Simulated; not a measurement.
A plane-wave DFT run (scalar-relativistic PAW potentials unless the input names others): input and command.

```yaml
crystal:
  lattice:
    - [5.293755746, -3.0623708211, -0.000960371]
    - [5.293755746, 3.0623708211, -0.000960371]
    - [-3.5715948376, 0.0, 5.0492760662]
  atoms:
    - { symbol: Ba, position: [0.2487057961, 0.2487057961, 0.7398022864] }
    - { symbol: Ba, position: [0.7512942039, 0.7512942039, 0.2601977136] }
    - { symbol: Bi, position: [0.0, 0.0, 0.0] }
    - { symbol: Bi, position: [0.5, 0.5, 0.5] }
    - { symbol: O, position: [0.259783619, 0.259783619, 0.1798399714] }
    - { symbol: O, position: [0.740216381, 0.740216381, 0.8201600286] }
    - { symbol: O, position: [0.698633009, 0.2115332253, 0.6943334585] }
    - { symbol: O, position: [0.7884667747, 0.301366991, 0.3056665415] }
    - { symbol: O, position: [0.301366991, 0.7884667747, 0.3056665415] }
    - { symbol: O, position: [0.2115332253, 0.698633009, 0.6943334585] }
basis:
  ecutwfc: 420
kpoints:
  mp_grid: { grid: [8, 8, 8] }
hamiltonian:
  xc: pbesol
scf:
  occupations: { method: fermi_dirac, width: 0.3 }
  n_extra_bands: 0
  max_iter: 80
output:
  forces: true
  eigenvalues: true
  stress: true
```

```bash
dft run input.yaml --threads 1 --pin off --max-ram 2560MiB --backend cpu --events-out ev --progress --plain --runs-dir out
```

**Question.** What is wrong with this input?

**Answer.** The program refuses it, because of too few bands (scf.n_extra_bands: not typed → 0). Also changed, but not at fault: scf.occupations: {"method": "gaussian", "width": 0.01} → {"method": "fermi_dirac", "width": 0.3}. With the sound run's settings it is accepted.

Abridged log:
```
Error: inconsistent input (scf.n_extra_bands, scf.occupations.method): n_bands = 43 leaves no empty band above the 43 bands per channel that the deck's 86 electrons occupy, and the occupations search for the Fermi level (a smearing at a finite width, or tetrahedra): a level found among occupied bands alone can fill a metal as an insulator; raise scf.n_extra_bands until at least 44 bands are solved (omitted, it auto-derives to 57) (see scf.n_extra_bands in the input reference)
```

Cost: 1 run of about 0.0057 core-minutes, on Intel Xeon Platinum 8259CL (Skylake/Cascade Lake) (shared hosts).